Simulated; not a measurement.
**Relaxing CaC$_{2}$**

The calculation used an electronic-structure code, DFT r2SCAN, scalar-relativistic, plane waves, PAW. Settings: 500 eV cutoff, 6×6×4 k-mesh, Gaussian smearing of 0.02 eV, no spin polarisation.

What was changed: uniaxial strain along a, with b, c and atoms relaxed: -3.0 %.

Input:

```yaml
crystal:
  lattice:
    - [3.664909633, 0.0, 0.0]
    - [0.0, 4.9075055749, 0.0]
    - [0.0, 0.0, 5.3698109856]
  atoms:
    - { symbol: Ca, position: [0.0, 0.0, 0.0] }
    - { symbol: Ca, position: [0.5, 0.5, 0.5] }
    - { symbol: C, position: [0.0, 0.8725296258, 0.5] }
    - { symbol: C, position: [0.0, 0.1274703742, 0.5] }
    - { symbol: C, position: [0.5, 0.3725296258, 0.0] }
    - { symbol: C, position: [0.5, 0.6274703742, 0.0] }
basis:
  ecutwfc: 500
kpoints:
  mp_grid: { grid: [6, 6, 4] }
hamiltonian:
  xc: r2scan
scf:
  occupations: { method: gaussian, width: 0.02 }
output:
  forces: true
  stress: true
  eigenvalues: true
relax:
  adjacent_minimum: "off"
  f_tol: 0.008
  max_steps: 40
  cell: { stress_tol: 0.05, fix: [a, angles] }
```

F is the free energy. Steps run on the plane waves of an earlier cell, but the last one, and at times one on the way, on a freshly chosen basis, so a repeated geometry can differ a little in energy. The held parts of the cell keep their stress, so P needn't end at zero.

Steps:

```
step F − F(1) (eV) largest force component (eV/Å) V (Å³/atom) P (GPa)
   1         0.0000                           0.294       16.097     0.56
   2        -0.0024                           0.025       16.049     0.93
   3        -0.0025                           0.001       16.051     0.98
   4        -0.0025                           0.001       16.051     0.98
```

Relaxed structure:

```cif
data_structure
_symmetry_space_group_name_H-M 'P 1'
_symmetry_Int_Tables_number 1
_cell_length_a 3.6649
_cell_length_b 4.9220
_cell_length_c 5.3389
_cell_angle_alpha 90.000
_cell_angle_beta 90.000
_cell_angle_gamma 90.000
_cell_volume 96.31
loop_
_atom_site_label
_atom_site_type_symbol
_atom_site_fract_x
_atom_site_fract_y
_atom_site_fract_z
_atom_site_occupancy
Ca1 Ca 0.00000 0.00000 0.00000 1
Ca2 Ca 0.50000 0.50000 0.50000 1
C1 C 0.00000 0.87325 0.50000 1
C2 C 0.00000 0.12675 0.50000 1
C3 C 0.50000 0.37325 0.00000 1
C4 C 0.50000 0.62675 0.00000 1
```

The structure is orthorhombic, space group Immm (No. 71). The conventional cell has a = 3.665 Å, b = 4.922 Å, c = 5.339 Å, α = 90.00°, β = 90.00°, γ = 90.00°. Ca (site symmetry mmm) has 8 C at 2.59 to 2.74 Å as nearest neighbours. Around C (site symmetry m2m) lie 1 C at 1.25 Å.

The run converged. The run took about 120 core-seconds.